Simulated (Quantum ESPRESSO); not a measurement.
BaO2 under changes of volume

One of the cells (16.328 Å³/atom); the others are scaled copies at fixed shape and fractional positions:

```
Ba O
1.0
    -1.90080    1.90080    3.38930
     1.90080   -1.90080    3.38930
     1.90080    1.90080   -3.38930
Ba O
1 2
Cartesian
  0.0000 0.0000 0.0000
  0.0000 0.0000 4.1302
  0.0000 0.0000 2.6484
```

```yaml
Program: Quantum ESPRESSO 7.5
Functional: LDA
Potentials_or_basis: GBRV 1.5 LDA
Cutoff: 612 eV
Density_cutoff: 4898 eV
k_mesh: 10 × 10 × 10
Occupations: fermi-dirac, width 0.05 eV
Spin: no spin polarisation
```

```csv
volume (Å³/atom),energy over the lowest point (meV/atom),pressure (GPa),gap on the mesh (eV)
15.348,3.20,2.6,1.92
15.674,0.00,0.3,1.96
16.001,1.27,-1.8,2.00
16.328,6.47,-3.6,2.03
16.654,?,?,?
16.981,27.09,-6.7,2.10
17.307,41.73,-7.9,2.13
```

Problem. What does the run at 16.654 Å³/atom give?

Solution. Energy over the lowest point 15.23 meV/atom; pressure -5.2 GPa; gap on the mesh 2.07 eV.

Worked out: A Birch-Murnaghan fit of order 3 (a polynomial in V^(-2/3)) to the other rows has its minimum at 15.74 Å³/atom with B0 = V·E''(V) = 103 GPa and B' = 4.6 at fixed shape and positions, which overstates the stiffness. It gives 15.20 meV/atom at 16.654 Å³/atom, against the run's 15.23, and -dE/dV = -5.1 GPa, against -5.2. A straight line through the other rows of the gap, of slope 1.74 eV per unit of ln V (its deformation potential), gives 2.07 eV, against the run's 2.07.

Energies are extrapolated to zero smearing.

Caveats: spin-orbit coupling is left out, which moves the levels of the heavy elements.

A mesh can miss the band edges.

Time and hardware: 7 timed runs behind this (LDA single point; inputs of 3 atoms) took 16 to 17 s of wall time each (median 16 s), on 2 MPI ranks of Intel Xeon 6975P-C (Granite Rapids). Launch command: `OMP_NUM_THREADS=1 mpirun -n 2 pw.x -nk 2 -in pw.in > pw.out`. The hosts were shared with other jobs, which can slow a run.
